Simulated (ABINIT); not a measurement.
Input of an ABINIT 10.8.3 (patched build) run:

run.abi

```
# Pseudopotentials
pp_dirpath "./"
pseudos "Pr.GGA_PBE-JTH.xml, Sb.GGA_PBE-JTH.xml"

# Structure
acell 3*1.0
rprim
     7.8289066775     0.0000000000     0.0000000000
     0.0000000000     7.8289066775     0.0000000000
     0.0000000000     0.0000000000     6.5467256122
ntypat 2
znucl 59 51
natom 2
typat 1 2
xred
     0.0000000000     0.0000000000     0.0000000000
     0.5000000000     0.5000000000     0.5000000000

# Plane-wave basis
ecut 544.227725 eV
pawecutdg 40.0
pawxcdev 0

# k points
kptopt 1
ngkpt 7 7 8
nshiftk 1
shiftk 0.0 0.0 0.0

# Exchange and correlation
ixc 11

# Bands and occupations
nband 22
occopt 3
tsmear 0.05 eV

# Spin
nsppol 2
spinat
     0.0000000000     0.0000000000     2.0000000000
     0.0000000000     0.0000000000     0.0000000000

# SCF cycle
nstep 100
tolvrs 1.0e-9

# Output
iomode 3
prtwf 0
prtden 0
prteig 0
prtebands 0
enunit 2
```

Potentials or basis: JTH PAW PBE v2.0.

The run is started by

```sh
$ abinit run.abi > log 2>&1
```

(1) What does it give for the pressure?

(2) Predict the band gap on the k mesh.

(3) What does it give for the site moments?

(4) Predict the net moment.

## Answers

(1) -1.1 GPa.

(2) none (metal or under the smearing width).

(3) Pr +2.27; Sb -0.04 μB.

(4) 2.53 μB per cell.

Caveat: the magnetic or orbital state may not be the lowest; spin-orbit coupling is left out, which moves the levels of the heavy elements; without U or exact exchange the f levels are misplaced, which can close gaps and shift moments and volumes.

Cost: the PBE single point behind this (2 atoms in its input) took 4.9 min of wall time on one thread of Intel Xeon Platinum 8488C (Sapphire Rapids). The host was shared with other jobs, which can slow a run.
